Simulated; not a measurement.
**ZrGa3: do energies and stresses tell the same story?**

Theory: DFT PBEsol, scalar-relativistic, plane waves, PAW.

Settings: cutoff 420 eV, Γ-centred mesh 14×14×14 on the computed 4-atom cell, Gaussian smearing of 0.10 eV; no spin polarisation.

Relaxed cell: I4/mmm, a = 3.862 Å, b = 3.862 Å, c = 9.038 Å, α = 90.00°, β = 90.00°, γ = 90.00°, 4 atoms in the primitive cell. Whether it is the stable form of this composition wasn't checked.

Energies at zero smearing and pressures from the stress tensor, at volumes with shape and atoms relaxed:
```csv
V (Å³/atom),E − E(first) (meV/atom),P (GPa)
14.826,0.00,18.81
15.332,-49.70,12.87
15.837,-82.15,7.85
16.343,-100.01,3.60
16.848,-105.51,0.00
17.353,-100.56,-3.04
17.859,-86.78,-5.61
18.533,-56.99,-8.43
```

Question: Check P = −dE/dV between neighbouring volumes, and get the bulk modulus from the pressures alone.

Answer: With 1 eV/Å³ = 160.2 GPa:
```
middle V (Å³/atom)  −ΔE/ΔV (GPa) mean P (GPa)
            15.079        15.753        15.839
            15.584        10.288        10.361
            16.090         5.661         5.724
            16.595         1.744         1.799
            17.101        -1.569        -1.521
            17.606        -4.367        -4.327
            18.196        -7.083        -7.024
```

The two differ by 0.09 GPa at most. The mean of two end pressures misses the average over a step by about ΔV² P″/12, up to 0.08 GPa here; with that taken off 0.01 GPa remains. Around V = 16.848 Å³/atom, the two neighbours give B = −V ΔP/ΔV = 16.848 × 6.64 / 1.011 = 110.7 GPa, against B0 = 110.0 GPa from the Birch–Murnaghan fit of the energies.

Wall times with 4 atoms in the input, where recorded: PBEsol fixed-volume relaxation (7 runs), 1.7 to 2.3 min each on one thread of Arm Neoverse V1; PBEsol single point, 2.3 min on one thread of Arm Neoverse V1; PBEsol cell relaxation, 3.2 min on one thread of Arm Neoverse V2. The times give a sense of scale, and aren't a controlled comparison. The hosts were shared, and the program was a development build.
